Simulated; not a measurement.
Theory: DFT, PBE, PAW with the program's default frozen-core files, scalar-relativistic.

Each compound is held at the geometry listed; prototypes and MP cells needn't be known phases (conventional cell, sites, settings):

LaHg2: P6/mmm, a = 4.96 Å, b = 4.96 Å, c = 3.64 Å, α = 90.00°, β = 90.00°, γ = 120.00°; La 1a (0.000 0.000 0.000), Hg 2d (0.333 0.667 0.500); COD 1523851, reported; 8×8×9 k mesh, smearing 0.08 eV, no spin
LaCuSi: P6_3/mmc, a = 4.27 Å, b = 4.27 Å, c = 8.15 Å, α = 90.00°, β = 90.00°, γ = 120.00°; La 2a (0.000 0.000 0.000), Si 2d (0.333 0.667 0.750), Cu 2c (0.333 0.667 0.250); COD 1542213, reported; 8×8×4 k mesh, smearing 0.05 eV, no spin
LaCu2: P6/mmm, a = 4.35 Å, b = 4.35 Å, c = 3.81 Å, α = 90.00°, β = 90.00°, γ = 120.00°; La 1a (0.000 0.000 0.000), Cu 2d (0.333 0.667 0.500); COD 2310318, reported; 11×11×11 k mesh, smearing 0.05 eV, no spin
LaGa2: P6/mmm, a = 4.31 Å, b = 4.31 Å, c = 4.43 Å, α = 90.00°, β = 90.00°, γ = 120.00°; La 1a (0.000 0.000 0.000), Ga 2d (0.667 0.333 0.500); COD 8101139, measured; 11×11×9 k mesh, smearing 0.05 eV, no spin

Semilocal functionals give too small gaps and can close them; gaps under 0.4 eV may also close off the mesh.

Spin–orbit coupling is left out, though it moves levels of the heavy atoms by tenths of an eV or more.

The table gives the Bader charge on La.

```
         compound   charge   gap
   LaHg2 (P6/mmm)  +1.36 e  none
LaCuSi (P6_3/mmc)  +1.45 e  none
   LaCu2 (P6/mmm)  +1.33 e  none
   LaGa2 (P6/mmm)  +1.34 e  none
```

Run times: 4 timed runs behind this (inputs of 3 to 6 atoms) needed 15 to 60 s of wall time each, on 1 to 2 threads (processor not recorded). The program was a development build.
